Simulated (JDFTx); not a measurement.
**SiRu: equation of state with PBE**

The system is SiRu.

```
Ru Si
1.0
     2.91612    0.00000    0.00000
     0.00000    2.91612    0.00000
     0.00000    0.00000    2.91612
Ru Si
1 1
Direct
  0.00000 0.00000 0.00000
  0.50000 0.50000 0.50000
```

The cell comes from a database or a generator and needn't be the stable form of this composition.

* Program: JDFTx 1.7.0 (patched build)
* Task: equation of state
* Functional: PBE
* Potentials or basis: PseudoDojo-SR-PBE-0.5-standard
* Cutoff: 1143 eV
* Density cutoff: 4572 eV
* k mesh: 9 × 9 × 9
* Occupations: fermi-dirac, width 0.05 eV
* Spin: no spin polarisation
* Density cutoff over wavefunction cutoff: 4
* Max SCF steps: 100
* SCF threshold on the energy: 1e-08 Ha
* Solver of the electrons: scf

```yaml
Equilibrium_volume: 12.68 Å³/atom
Bulk_modulus: 258 GPa
Pressure_derivative_of_the_bulk_modulus: 4.5
```

Energy against volume, from the lowest point:
| volume (Å³/atom) | energy (meV/atom) |
| --- | --- |
| 11.655 | 77.22 |
| 11.903 | 42.62 |
| 12.151 | 18.89 |
| 12.399 | 5.05 |
| 12.647 | 0.00 |
| 12.895 | 2.87 |
| 13.143 | 12.85 |
